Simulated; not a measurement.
CuCl2:

```xyz
3
Lattice="-2.2549 2.2549 6.8599 2.2549 -2.2549 6.8599 2.2549 2.2549 -6.8599" Properties=species:S:1:pos:R:3 pbc="T T T"
Cu    0.0000    0.0000    0.0000
Cl    2.2549    0.0000    0.0000
Cl    0.0000    2.2549    0.0000
```

Measurements of this composition are mostly on another form, of space group No. 12.

Base run:

| Quantity | Value |
| --- | --- |
| Program | unnamed code |
| Functional | PBEsol |
| Potentials or basis | built-in PAW |
| Cutoff | 420 eV (not typed: the program's choice for these potentials) |
| k mesh | 8 × 8 × 8 |
| Occupations | fermi-dirac, width 0.05 eV |
| Spin | no spin polarisation |

Its results: band gap on the k mesh none (metal or under the smearing width); pressure -0.9 GPa.

**Question.** After a change of settings the same cell gave: band gap on the k mesh none (metal or under the smearing width); pressure -1.9 GPa. Which change was it?
A. functional from PBEsol to LDA
B. functional from PBEsol to r2SCAN; cutoff from 420 eV (not typed: the program's choice for these potentials) to 500 eV (not typed: the program's choice for these potentials)
C. functional from PBEsol to PBE
D. functional from PBEsol to revPBE

**Answer.** A.

LDA binds more tightly than PBEsol, so the same cell stands under less pressure.

Caveats: an odd number of electrons without spin polarisation forces a metal; a magnetic or distorted state may lie lower; the run has no spin polarisation; semilocal functionals often make such compounds metallic where correlation or magnetic order opens a gap, which also shifts bond lengths; the PAW data sets come from PBE, with cores solved anew for the run's functional, which leaves a small shift of forces and pressure.

Timing: 7 timed runs behind this (inputs of 3 atoms) took 9.4 to 24 s of wall time each (median 9.8 s), on 2 threads of Arm Neoverse V2. For example: LDA band structure, 9.4 s; PBEsol band structure, 9.4 s; PBE band structure, 9.6 s; revPBE band structure, 9.8 s; r2SCAN band structure, 24 s. Launch command: `dft run input.yaml --threads 2 --pin off --max-ram 5632MiB --backend cpu --events-out ev --progress --plain --runs-dir out`. Each time covers all that its run computed. The hosts were shared, so the times are rough. The program was a development build.
